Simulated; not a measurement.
AsH3 on a (110) slab of AgCl (Fm-3m (No. 225)), 4 planes, outer planes AgCl (top) and AgCl (bottom), 1 a cell of 42.9 Å², relaxed and still whole (its atoms last):

```yaml
crystal:
  lattice:
    - [7.79325, 0.00000, 0.00000]
    - [0.00000, 5.51066, 0.00000]
    - [0.00000, 0.00000, 26.03574]
  atoms:
    - { symbol: Ag, position: [0.25000, 0.00000, 0.30727] }
    - { symbol: Ag, position: [0.75000, 0.00000, 0.30727] }
    - { symbol: Cl, position: [0.25000, 0.50000, 0.30727] }
    - { symbol: Cl, position: [0.75000, 0.50000, 0.30727] }
    - { symbol: Ag, position: [0.50000, 0.50000, 0.38210] }
    - { symbol: Ag, position: [0.00000, 0.50000, 0.38210] }
    - { symbol: Cl, position: [0.50000, 0.00000, 0.38210] }
    - { symbol: Cl, position: [0.00000, 0.00000, 0.38210] }
    - { symbol: Ag, position: [0.73155, 0.01654, 0.46761] }
    - { symbol: Ag, position: [0.23088, 0.98940, 0.45933] }
    - { symbol: Cl, position: [0.74909, 0.51199, 0.45465] }
    - { symbol: Cl, position: [0.26092, 0.47752, 0.46059] }
    - { symbol: Ag, position: [0.01009, 0.64896, 0.51451] }
    - { symbol: Ag, position: [0.50545, 0.43853, 0.53173] }
    - { symbol: Cl, position: [0.97308, 0.08805, 0.54007] }
    - { symbol: Cl, position: [0.46505, 0.95905, 0.53177] }
    - { symbol: As, position: [0.70454, 0.51166, 0.60869] }
    - { symbol: H, position: [0.77176, 0.32247, 0.64626] }
    - { symbol: H, position: [0.88272, 0.60361, 0.59247] }
    - { symbol: H, position: [0.67559, 0.71131, 0.64829] }
```

The calculation used DFT PBE+D3(BJ), scalar-relativistic, plane waves, PAW. Settings: cutoff 420 eV, Γ-centred mesh 2×3×1 on the computed 20-atom cell, Gaussian smearing of 0.05 eV; no spin polarisation. The cell repeats along c with a dipole correction in the vacuum.

It binds with 0.86 eV a molecule against the clean slab and the free molecule (no zero-point or thermal terms); its shortest contact is H–Ag 2.27 Å. Take first-order desorption with no barrier to adsorption, no reaction on the face and an assumed prefactor of 10^13 s⁻¹.

(1) How long does a molecule stay at 300 K?

(2) Where does its peak lie in a desorption experiment heated at 5 K/s?

(3) Is this physisorption or chemisorption?

The clean reference is an ideal cut relaxed in this small cell. Real faces with dangling bonds reconstruct or are passivated, and a lower clean face would weaken the binding, shorten τ and lower T_p.

The molecule may also break up before it leaves, which wasn't tried.

Results:

(1) τ = ν⁻¹·exp(E/k_BT) with k_BT = 0.0259 eV: E/k_BT = 33.3, so τ ≈ 3×10^1 s. It outlasts a purge of seconds.

(2) The peak obeys E/(k_B·T_p²) = (ν/β)·exp(−E/k_BT_p). Solving gives T_p ≈ 325 K (E/k_BT_p = 30.7). An error of 0.1 eV in E moves it by about 38 K, and larger molecules have larger prefactors, which lowers it.

(3) The tightest contact, As–Ag 2.57 Å, is 0.97 times the sum of covalent radii, and deformation and lateral interaction add up to +0.06 eV. This is chemisorption.

Wall-clock times, where recorded: PBE+D3(BJ) cell relaxation (2 atoms), 1.8 s; PBE+D3(BJ) single point (3 runs, 4 to 20 atoms), 2.6 to 30 s each; PBE+D3(BJ) relaxation (4 runs, 16 to 20 atoms), 73 s to 11 min each. They ran on 4 threads of Arm Neoverse V1. Launch command: `dft run input.yaml --threads 4 --pin off --max-ram 10240MiB --backend cpu --events-out ev --progress --plain --runs-dir out`. The times give a sense of scale, and aren't a controlled comparison. The hosts were shared, so the times are rough. The program was a development build.
